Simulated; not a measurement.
Input and command of a calculation (plane waves; scalar-relativistic PAW potentials unless the input names others):

```yaml
crystal:
  lattice:
    - [3.8868698, 0.0, 0.0]
    - [0.0, 3.8868698, 0.0]
    - [0.0, 0.0, 3.8868698]
  atoms:
    - { symbol: Cu, position: [0.0, 0.5, 0.5] }
    - { symbol: Cu, position: [0.5, 0.0, 0.5] }
    - { symbol: Cu, position: [0.5, 0.5, 0.0] }
    - { symbol: Au, position: [0.0, 0.0, 0.0] }
basis:
  ecutwfc: 420
kpoints:
  mp_grid: { grid: [0, 12, 12] }
hamiltonian:
  xc: pbe
scf:
  occupations: { method: gaussian, width: 0.1 }
  max_iter: 60
output:
  forces: true
  eigenvalues: true
  stress: true
```

```bash
dft run input.yaml --threads 1 --pin off --max-ram 1331MiB --backend cpu --events-out ev --progress --plain --runs-dir out
```

Question: What will the program do with this input?

Answer: The program refuses it, because of a mesh with a zero (kpoints.mp_grid.grid: [12, 12, 12] → [0, 12, 12]). With the sound run's settings it is accepted.

Abridged log:
```
Error: invalid value for `kpoints.mp_grid.grid`: each dimension must be in 1..=255
```